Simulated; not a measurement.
Crystal: BeSe.

```
CELL_PARAMETERS angstrom
0.00000 2.53500 2.53500
2.53500 0.00000 2.53500
2.53500 2.53500 0.00000
ATOMIC_POSITIONS crystal
Se 0.75000 0.75000 0.75000
Be 0.00000 0.00000 0.00000
```

Base run:

```yaml
Program: an electronic-structure code
Functional: HSE06
Potentials_or_basis: all-electron PAW datasets made for the crystal
Cutoff: 380 eV (chosen from the basis error)
k_mesh: 6 × 6 × 6
Occupations: fermi-dirac, width 0.05 eV
Spin: no spin polarisation
```

Its results: band gap on the k mesh 3.36 eV, indirect (least direct gap 5.81 eV); pressure 4.0 GPa.

Task: The run is repeated on the same cell with these changes: functional from HSE06 to PBEsol; cutoff from 380 eV (chosen from the basis error) to 220 eV (chosen from the basis error). What comes out?

Result: Band gap on the k mesh 2.39 eV, indirect (least direct gap 4.54 eV); pressure 3.0 GPa.

HSE06 gives the wider gap, since exact exchange removes part of the self-interaction.

A k mesh can miss the band edges.

The runs don't all hold the same shells in valence.

Wall-clock times with 2 atoms in the input: PBEsol single point, 4.3 s on 2 threads of Intel Xeon at 2.5 GHz (Skylake/Cascade Lake); HSE06 single point, 70 s on one thread of Intel Xeon at 2.7 GHz. Each time covers all that its run computed. The hosts were shared with other jobs. The program was a development build.
